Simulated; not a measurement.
**KIO3: the band gap up the ladder of functionals**

The task here is to estimate one member of a computed series from the others.

The runs shown are made with an electronic-structure code. PAW datasets, plane waves. The values are computed, spin-unpolarised, and not measurements.

## The system as given

The cell was relaxed beforehand with r2SCAN.

It is trigonal, R3m (No. 160); conventional cell a = 6.239 Å, c = 7.950 Å, 17.87 Å³ an atom. Near K stand 9 O at 2.94–3.17 Å; near I stand 3 O at 1.82 Å; near O stand 1 I at 1.82 Å.

As a file:

```
K I O
1.0
     3.11966    1.80113    2.65007
    -3.11966    1.80113    2.65007
     0.00000   -3.60227    2.65007
K I O
1 1 3
Cartesian
  0.0000 0.0000 0.0188
  0.0000 0.0000 4.0278
  1.3888 -0.8018 3.1692
  0.0000 1.6036 3.1692
  -1.3888 -0.8018 3.1692
```

Set-up of the first run:

File input.yaml:

```yaml
crystal:
  lattice:
    - [3.1196559604, 1.8011342085, 2.6500699174]
    - [-3.1196559604, 1.8011342085, 2.6500699174]
    - [0.0, -3.6022684171, 2.6500699174]
  atoms:
    - { symbol: K, position: [0.0023598138, 0.0023598138, 0.0023598138] }
    - { symbol: I, position: [0.5066299844, 0.5066299844, 0.5066299844] }
    - { symbol: O, position: [0.5470288037, 0.1018525946, 0.5470288037] }
    - { symbol: O, position: [0.5470288037, 0.5470288037, 0.1018525946] }
    - { symbol: O, position: [0.1018525946, 0.5470288037, 0.5470288037] }
kpoints:
  mp_grid: { grid: [6, 6, 6] }
  band_path:
    path:
      - [[0.0, 0.0, 0.0], [0.5, 0.5, 0.5], [0.5253790662789, 0.4746209337211, 0.5]]
      - [[0.5, -0.4746209337211, 0.4746209337211], [0.5, 2.821428197165e-17, -7.125214489055e-18], [0.0, 0.0, 0.0], [0.4873104668606, -0.4873104668606, -8.412553877284e-18]]
      - [[0.5126895331394, -1.425042897811e-17, 0.4873104668606], [0.5, 5.64285639433e-17, 0.5], [0.0, 0.0, 0.0]]
    npoints: 10
hamiltonian:
  xc: pbe
scf:
  occupations: { method: fermi_dirac, width: 0.02 }
  n_extra_bands: 5
output:
  forces: true
  stress: true
  eigenvalues: true
  write_density: true
  write_potential: true
  elf: true
  volumetric_format: npy
```

Run with:

```bash
$ dft run input.yaml --threads 2 --pin off --max-ram 20275MiB --backend cpu --events-out ev --progress --plain --runs-dir out
```

Among the steps run: PBE bands along the symmetry lines; Single point with r2SCAN; Single point with HSE06; Single point with PBE+SOC; Single point with PBE0; LDA at the same geometry; DDH-PBE0 at the same geometry; r2SCANh.

One table of the session follows, with a row left open; its other results are not shown here.

| level | gap (eV) |
| --- | --- |
| PBE | 2.60 |
| r2SCAN | 2.93 |
| HSE06 | 3.64 |
| PBE+SOC | 2.37 |
| PBE0 | ? |
| LDA | 2.53 |
| DDH-PBE0 | 4.55 |
| r2SCANh | 3.58 |

**Question.** Estimate the row for PBE0.

The run gave: gap (eV): 4.35. In the column «gap (eV)» it lies between HSE06 (3.64) and DDH-PBE0 (4.55).

Meshes: PBE 6×6×6, r2SCAN 6×6×6, HSE06 4×4×4, PBE+SOC 6×6×6, PBE0 4×4×4, LDA 6×6×6, DDH-PBE0 4×4×4, r2SCANh 4×4×4

What this shows: The gap runs from 2.37 eV (PBE+SOC) to 4.55 eV (DDH-PBE0). PBE reaches 71 % of the HSE06 value, and r2SCAN 80 %. PBE0 lies 0.71 eV above HSE06, which differs from it by screening the long-range exchange.

To keep in mind: Warnings in the runs' records: stress scf threshold loose, stress exchange threshold loose.

Timing: 8 timed runs behind this (inputs of 5 atoms) took 3.5 to 47 s of wall time each (median 17 s), on 2 threads of AMD EPYC 7R13 (Zen 3), plus one NVIDIA H100 GPU for 5 of the runs. Among them: LDA single point, 3.5 s on 2 threads; PBE band structure, 5.8 s on 2 threads; r2SCAN single point, 8.6 s on 2 threads; r2SCANh single point, 23 s on one NVIDIA H100 GPU, with 2 threads; PBE0 single point, 29 s on one NVIDIA H100 GPU, with 2 threads; HSE06 single point, 47 s on one NVIDIA H100 GPU, with 2 threads. This isn't a like-for-like benchmark. The hosts were shared, and the program was a development build.
